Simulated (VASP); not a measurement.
The system is GaP.

```
CELL_PARAMETERS angstrom
3.84172 0.00000 0.00000
-1.92086 3.32703 0.00000
0.00000 0.00000 6.33293
ATOMIC_POSITIONS crystal
Ga 0.33333 0.66667 0.00005
Ga 0.66667 0.33333 0.50005
P 0.33333 0.66667 0.37395
P 0.66667 0.33333 0.87395
```

Measurements of this composition are mostly on another form, of space group No. 216.

- Program: VASP 6.6.1
- Task: relaxation of cell and atoms
- Functional: PBE
- Potentials or basis: VASP PAW PBE potentials, release 64 (Ga_d, P)
- Cutoff: 600 eV
- k mesh: 8 × 8 × 4
- Occupations: fermi-dirac, width 0.05 eV
- Spin: no spin polarisation

At the start: pressure 2.5 GPa; volume 20.24 Å³/atom.

Task: How do energy, volume and symmetry change on relaxing?

Result: Over 3 steps the energy falls by 4.6 meV/atom and the volume is 20.85 Å³/atom (+3.1 %); space group P6_3mc (No. 186, to 0.05 Å).

The path:
| step | energy change (eV) | largest force (eV/Å) | pressure (GPa) | volume (Å³) |
| --- | --- | --- | --- | --- |
| 1 | 0.0000 | 0.0023 | 2.46 | 80.94 |
| 2 | -0.0143 | 0.0154 | -1.05 | 84.64 |
| 3 | -0.0184 | 0.0099 | -0.01 | 83.41 |

Final structure:
```xyz
4
Lattice="3.8806 0.0000 0.0000 -1.9403 3.3607 0.0000 0.0000 0.0000 6.3961" Properties=species:S:1:pos:R:3 pbc="T T T"
Ga    0.0000    2.2404    0.0004
Ga    1.9403    1.1202    3.1985
P     0.0000    2.2404    2.3917
P     1.9403    1.1202    5.5898
```

Time and hardware: the PBE cell relaxation behind this (4 atoms in its input) took 3.1 min on one MPI rank of Intel Xeon Platinum 8375C (Ice Lake). Command: `mpirun -np 1 vasp_std > vasp.out`. The host was shared with other jobs.
